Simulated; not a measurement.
## CdI₂: stiffness from a series of strains

```xyz
3
Lattice="4.2440 0.0000 0.0000 -2.1220 3.6754 0.0000 0.0000 0.0000 6.8590" Properties=species:S:1:pos:R:3 pbc="T T T"
Cd    0.0000    0.0000    0.0000
I     0.0000    2.4503    1.7093
I     2.1220    1.2251    5.1497
```

Atom numbers follow the list: Cd1, I2, I3.

The cell is COD entry 1539851, as deposited and not checked against the literature; nothing was relaxed. It differs from other determinations.

Spin–orbit coupling is left out, though it moves levels of the heavy atoms by tenths of an eV or more.

Level of theory: DFT, PBEsol, all-electron LAPW, scalar-relativistic.

The runs use a Γ-centred 8×8×5 k mesh, Fermi–Dirac smearing of 0.03 eV, basis error target 0.5 meV/atom, no spin polarisation.

The strain is applied along the Cartesian axes of the cell as listed (the other components stay zero). Fractional coordinates are held (clamped ions).

σ is the change of stress from the unstrained cell, whose pressure is -0.40 GPa (positive in compression); in σ tension is positive, so slopes are stress–strain coefficients at that pressure.

Only quantities that a quadratic follows smoothly over the whole series are listed; rougher ones are left out.

```tsv
εxx = εyy	σzz (GPa)	σxx (GPa)
-0.0200	-1.12	-1.69
-0.0100	-0.52	-0.80
0.0000	0.00	0.00
0.0200	0.87	1.36
```

Q: Fit the series and read off the stiffness at zero strain.

A: Least-squares fits y = p0 + p1 x + p2 x² to the rows give σzz (GPa): p1 = 49.7, p2 = -320; σxx (GPa): p1 = 76.2, p2 = -420. So C13 + C23 = 50 GPa and C11 + C12 = 76 GPa, for these axes.

Q: One run, at εxx = εyy = 0.0100, is withheld. Predict its row.

A: The fits give 0.47, 0.72; the run gave 0.46, 0.72.

Cost: 5 timed runs behind this (inputs of 3 atoms) took 53 to 68 s of wall time each (median 54 s), on one thread of Arm Neoverse V1 or Arm Neoverse V2. Launch command: `dft run input.yaml --threads 1 --pin off --max-ram 4096MiB --backend cpu --events-out ev --progress --plain --runs-dir out`. The hosts were shared, and the program was a development build.
